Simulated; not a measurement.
**Ga2S3: further runs on the relaxed cell**

An exercise on one series of results from a longer session: the logs are not shown, and one member is left open.

Computed with an electronic-structure code (DFT LDA, scalar-relativistic, plane waves, PAW, unless a step's input says otherwise).

1 further run of the same task is left out (set aside as unsound or not needed). Runs told in other sessions of the task aren't counted.

## The starting structure

It takes space group Cc (No. 9, monoclinic). Conventional cell: a = 10.929 Å, b = 6.293 Å, c = 6.935 Å, α = 90.00°, β = 121.04°, γ = 90.00°. Ga (site symmetry 1) has 4 S at 2.19 to 2.31 Å in its first shell of neighbours. S (site symmetry 1) has 2 Ga at 2.19 Å in its first shell of neighbours. Around S (site symmetry 1) lie 3 Ga at 2.29 to 2.31 Å.

Coordinates:

```xyz
10
Lattice="5.4644 -3.1466 0.0002 5.4644 3.1466 0.0002 -3.5755 0.0000 5.9419" Properties=species:S:1:pos:R:3 pbc="T T T"
Ga    5.4727   -0.6056    0.7377
Ga    3.6849    0.6056    3.7087
Ga    1.7741   -0.4307    0.6898
Ga   -0.0137    0.4307    3.6608
S     1.8618   -2.6216    5.8263
S     3.6495    2.6216    2.8554
S     1.9005   -0.6382    2.9873
S     0.1128    0.6382    5.9582
S     7.3776    0.5062    0.0557
S     5.5899   -0.5062    3.0267
```

It is the result of an earlier relaxation at this level (volume 20.43 Å³/atom; gap on the mesh: 1.76 eV).

Set-up of the first run:

File input.yaml:

```yaml
crystal:
  lattice:
    - [5.409247062, -3.1148492963, 0.0001543029]
    - [5.409247062, 3.1148492963, 0.0001543029]
    - [-3.5393640922, 0.0, 5.8818804885]
  atoms:
    - { symbol: Ga, position: [0.6375830172, 0.4451382248, 0.1241277524] }
    - { symbol: Ga, position: [0.4451382248, 0.6375830172, 0.6241277524] }
    - { symbol: Ga, position: [0.268738599, 0.1318723609, 0.1160817004] }
    - { symbol: Ga, position: [0.1318723609, 0.268738599, 0.6160817004] }
    - { symbol: S, position: [0.9077166623, 0.0745644447, 0.9805215352] }
    - { symbol: S, position: [0.0745644447, 0.9077166623, 0.4805215352] }
    - { symbol: S, position: [0.4397815076, 0.2369599544, 0.5027329522] }
    - { symbol: S, position: [0.2369599544, 0.4397815076, 1.0027329522] }
    - { symbol: S, position: [0.5976775481, 0.7585476809, 0.0093460598] }
    - { symbol: S, position: [0.7585476809, 0.5976775481, 0.5093460598] }
basis:
  ecutwfc: 420
kpoints:
  mp_grid: { grid: [6, 6, 6] }
hamiltonian:
  xc: lda
scf:
  occupations: { method: gaussian, width: 0.02 }
output:
  forces: true
  stress: true
  eigenvalues: true
relax:
  adjacent_minimum: "off"
  f_tol: 0.01
  max_steps: 30
  cell: { stress_tol: 0.1, fix: [volume] }
```

Started as:

```sh
dft run input.yaml --threads 2 --pin off --max-ram 5120MiB --backend cpu --events-out ev --progress --plain --runs-dir out
```

Among the steps run: Point at V/V0 = 0.97; Volume × 1.03; Point at V/V0 = 0.94; Volume × 1.06; The cell scaled to 0.91 of its volume; Point at V/V0 = 1.10; Volume × 0.88.

One table of the session follows, with a row left open; its other results are not shown here.

It belongs to the step «Equation of state». 

```
volume (Å³/atom)  energy above the lowest point (meV/atom)  pressure (GPa)  gap on the mesh (eV)
          17.982                                      50.2            7.60                  1.75
          18.595                                      26.1            5.08                  1.87
          19.208                                         ?               ?                     ?
          19.821                                       2.5            1.34                  1.82
          20.434                                       0.0           -0.01                  1.76
          21.047                                       2.1           -1.07                  1.72
          21.660                                       7.9           -1.90                  1.69
          22.478                                      19.8           -2.75                  1.65
```

**Question.** Estimate the row for volume (Å³/atom) = 19.208.

Worked estimate for «energy above the lowest point (meV/atom)». A straight line through the neighbours (18.595, 26.1) and (19.821, 2.5) gives 26.1 + (2.5 − 26.1) × (19.208 − 18.595) / (19.821 − 18.595) = 14.3; a parabola fitted to 4 rows on both sides gives 10.7.

The run gave: energy above the lowest point (meV/atom): 10.7; pressure (GPa): 3.01; gap on the mesh (eV): 1.88. In «energy above the lowest point (meV/atom)» the line misses by +3.6 and the parabola by 0.0.

To keep in mind: The gap on the mesh goes from 1.75 eV at the smallest volume to 1.65 eV at the largest, through a peak of 1.88 eV between.

Wall time of the runs with 10 atoms in the input, where recorded: LDA fixed-volume relaxation (7 runs), 55 s to 1.7 min each on 2 threads of AMD EPYC 9R45 (Zen 5); LDA cell relaxation, 3.3 min on 2 threads of Arm Neoverse V2. The times give a sense of scale, and aren't a controlled comparison. The hosts were shared with other jobs. The program was a development build.
